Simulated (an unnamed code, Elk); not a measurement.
Bands of As

```xyz
2
Lattice="1.8797 1.0853 3.4858 -1.8797 1.0853 3.4858 0.0000 -2.1705 3.4858" Properties=species:S:1:pos:R:3 pbc="T T T"
As    0.0000    0.0000    2.3795
As    0.0000    0.0000    8.0779
```

Atoms are numbered in the order listed.

Conventional cell: a = 3.759 Å, b = 3.759 Å, c = 10.457 Å, α = 90.00°, β = 90.00°, γ = 120.00°. Around As (atom 1) lie 3 As at 2.52 Å.

Structure: COD 9009651, as refined from experiment and not relaxed.

These are results of DFT, PBE, all-electron APW+lo, Dirac cores, scalar-relativistic bands in Elk 11.2.3 with local patches, not measurements.

Settings: a Γ-centred 9×9×9 k mesh, Fermi–Dirac smearing of 0.0272 eV, R·Kmax = 8 on the mean sphere radius, lmax = 10, no spin polarisation; the unnamed code's LAPW agrees with Elk's plain run of this crystal in finding no gap (where the two part, Elk's levels and gaps are left out).

Points in fractions of the reciprocal vectors of this cell: Γ (0, 0, 0), T (0.5, 0.5, 0.5), H2 (0.769, 0.231, 0.5), H0 (0.5, -0.231, 0.231), L (0.5, 0, 0), S0 (0.366, -0.366, 0), S2 (0.634, 0, 0.366), F (0.5, 0, 0.5). The path joins them by straight lines in the order Γ–T–H2–H0–L–Γ–S0–S2–F; legs that retrace an earlier one aren't tabulated. Energies are in eV from the Fermi level.

Question: Is there a gap?

Answer: None at this level of theory (metallic, semimetallic, or a small gap that the functional closes).

Question: List the levels between -20 and 10 eV at the symmetry points.

Answer: 
Γ: -15.09, -5.78, -2.54, -2.02 (×2), 1.77, 2.96 (×2), 6.82 (×2), 7.24, 8.78 (×2), 9.00, 9.27
T: -13.73, -10.12, -1.73 (×2), -0.57, 0.69 (×2), 1.80, 8.16
H2: -11.74, -10.62, -5.92, -5.48, -1.33, 1.18, 5.31, 5.50, 6.89, 7.34
H0: -11.74, -10.62, -5.92, -5.48, -1.33, 1.18, 5.31, 5.50, 6.89, 7.34
L: -12.33, -11.16, -2.78, -2.74, -0.36, -0.31, 0.27, 1.25, 9.10, 9.31
S0: -11.59, -10.84, -6.21, -3.62, -3.54, 3.28, 3.30, 5.38, 6.43, 8.81
S2: -11.59, -10.84, -6.21, -3.62, -3.54, 3.28, 3.30, 5.38, 6.43, 8.81
F: -12.29, -9.69, -6.08, -4.29, -4.16, 1.51, 5.50, 6.84, 7.36

Wall-clock with 2 atoms in the input: unnamed code, 65 s, on one thread (processor not recorded). The unnamed code was a development build.
